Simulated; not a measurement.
Two states of NiAg$_{2}$O$_{2}$

```xyz
10
Lattice="2.9647 1.7117 16.2696 -1.4823 0.8558 8.1348 0.0000 -1.7117 8.1348" Properties=species:S:1:pos:R:3 pbc="T T T"
Ni    0.0000    0.0000    0.0000
Ni    1.4823    0.8558    8.1348
Ag    0.0000    0.0000    5.2213
Ag    1.4823    0.8558   13.3562
Ag    0.0000    0.0000   19.1831
Ag    1.4823    0.8558   27.3180
O     0.0000    0.0000    9.1734
O     1.4823    0.8558   17.3082
O     0.0000    0.0000   15.2311
O     1.4823    0.8558   23.3659
```

Level: r2SCAN, with U_eff = 2.96 eV on Ni d, U_eff = 6.88 eV on O p (all-electron-ortho-atomic projectors); 500 eV; 4×7×7 (shifted by 0.5, 0, 0 steps) mesh; cold occupations (width 0.0126 eV); the program, fixed geometry.

State A: Ni1 up, Ni2 down, O7 up, O10 up (collinear spin). State B: Ni1 up, Ni2 down, O7 up, O10 down (collinear spin).

Which state is lower, and how do they differ?

State A is lower by 2.9 meV an atom at zero smearing. So small a gap isn't resolved on this mesh where a state is a metal.

```
state  free energy (meV/atom)  largest moment in a small sphere (μB)  net moment (μB/cell)  gap on mesh (eV)  pressure (GPa)  largest force (eV/Å)
    A                     0.0                                   1.80                  1.80             metal             1.6                  1.04
    B                     2.9                                   1.69                  0.12             metal             1.0                  1.33
```

Origin: a database entry at a rescaled volume. Caveats: another magnetic order, which this cell may not hold, can open a gap; the k mesh is coarse if the cell is a metal.

Time and hardware: of two timed runs behind this (inputs of 10 atoms), the shorter took 5.3 min of wall time and the longer 6.3 min, on 2 threads (processor not recorded). The program was a development build.
